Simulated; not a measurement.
## In₂Se₃: a faulty run and its cure

The input below was meant for crystalline In₂Se₃, with PBEsol, plane waves and PAW.

```yaml
crystal:
  lattice:
    - [3.9754087609, 0.0, 0.0]
    - [1.986098734, 3.4440312671, 0.0]
    - [0.0164400351, 0.028333768, 9.864078364]
  atoms:
    - { symbol: In, position: [0.33315194, 0.33416877, 0.8103707] }
    - { symbol: In, position: [0.66684806, 0.66583123, 0.1896293] }
    - { symbol: Se, position: [0.0, 0.0, 0.0] }
    - { symbol: Se, position: [0.3334388, 0.33118431, 0.32365472] }
    - { symbol: Se, position: [0.6665612, 0.66881569, 0.67634528] }
basis:
  ecutwfc: 420
kpoints:
  mp_grid: { grid: [10, 10, 4] }
hamiltonian:
  xc: pbesol
scf:
  occupations: { method: gaussian, width: 0.01 }
  max_iter: 2
  convergence: { accept_max_iter: true }
  initial_density: { chi_scale: 0, normalization: atom }
output:
  forces: true
  stress: true
  eigenvalues: true
```

Command:

```bash
dft run input.yaml --threads 1 --pin off --max-ram 2560MiB --backend cpu --events-out ev --progress --plain --runs-dir out
```

From the log (HF is the Harris–Foulkes energy, dr2 the density residual in eV):

```text
Warning: output.stress: scf.convergence.accept_max_iter lets an SCF close with its threshold on dr2 unmet. What such a close leaves in the stress no threshold then bounds, and a free energy that looks settled does not show it. To mend it, remove scf.convergence.accept_max_iter
Pseudopotential: In, paw, valence charge 13, recommended cutoff 420 eV (normal)
Pseudopotential: Se, paw, valence charge 16, recommended cutoff 420 eV (normal)
Crystal: 5 atoms, lattice volume = 135.053 Å³
Basis set: ecut = 420 eV, 2667 PW (Γ), exchange–correlation on 54×54×144 points (8 copies of the dense FFT grid, shifted against one another)
Bands: 45, of which v1, the nominal top of the filled ones, is band 37 counted from 1 (36 counted from 0)
Symmetry: 2 space group operations
Space group: P-1 (ITA 2), of the structure as read, at distance tolerance 5.1e-5 Å
k-points: 204 of 400
PAW frozen core: In, regenerated for the run's functional, and the local potential with it (the file was generated under x = pbe(κ = 0.804, μ = 0.2195), c = pbe(β = 0.0667))
PAW frozen core: Se, regenerated for the run's functional, and the local potential with it (the file was generated under x = pbe(κ = 0.804, μ = 0.2195), c = pbe(β = 0.0667))
Initial density: superposition of atomic densities
SCF iter   1: HF=-27326.502596 eV  Δρ=3.09e-2  dr2=2.28e0
SCF iter   2: F=-27325.705912 eV  HF=-27325.877819 eV  Δρ=1.59e-2  dr2=3.53e-1
stopped at the declared iteration budget: scf.max_iter = 2 spent with dr2 = 3.5e-1 eV against the standard gate 1.0e-7 eV (scf.convergence.accept_max_iter; the run is reported unconverged — every observable carries the unconverged density's error)
SCF 1 stopped at its iteration budget after 2 iterations (unconverged): F = -27325.705912 eV  dr2 = 3.53e-1
SCF stopped at the declared iteration budget after 2 iterations (unconverged)
Free energy (F): -27325.705912 eV
E sigma→0 (E₀):  -27325.705912 eV
Fermi energy:    6.952610 eV
--- Forces (eV/Å), atoms counted from 1 ---
  atom   1  In     0.00243738     0.00309424     0.00214129
  atom   2  In    -0.00243738    -0.00309424    -0.00214129
  atom   3  Se     0.00000000     0.00000000     0.00000000
  atom   4  Se     0.00118982     0.00152336    -0.08103277
  atom   5  Se    -0.00118982    -0.00152336     0.08103277
--- Stress (GPa, compression-positive) ---
       -0.845005       0.005274      -0.002849
        0.005274      -0.844615      -0.004913
       -0.002849      -0.004913      -0.572895
  P = ⅓ Tr σ = -0.7542 GPa (-7.542 kbar)
```

Question: Why did this happen?

Answer: The fault is an unconverged density accepted at the iteration limit. The numbers come from a density that isn't self-consistent. The cure is a higher limit and no acceptance.

Mended input, as a difference (which also takes the starting density of the reference run):

```diff
 scf:
-  max_iter: 2
-  convergence: { accept_max_iter: true }
-  initial_density: { chi_scale: 0, normalization: atom }
```

With the mended input the run converges and gives a pressure of -1.01 GPa, a largest force of 0.119 eV/Å, a gap on the mesh of 0.19 eV.

The mended run took 27 s on 1 thread of AMD EPYC 9R45 96-Core Processor (Zen 5), on a shared host, peak memory 1 GiB.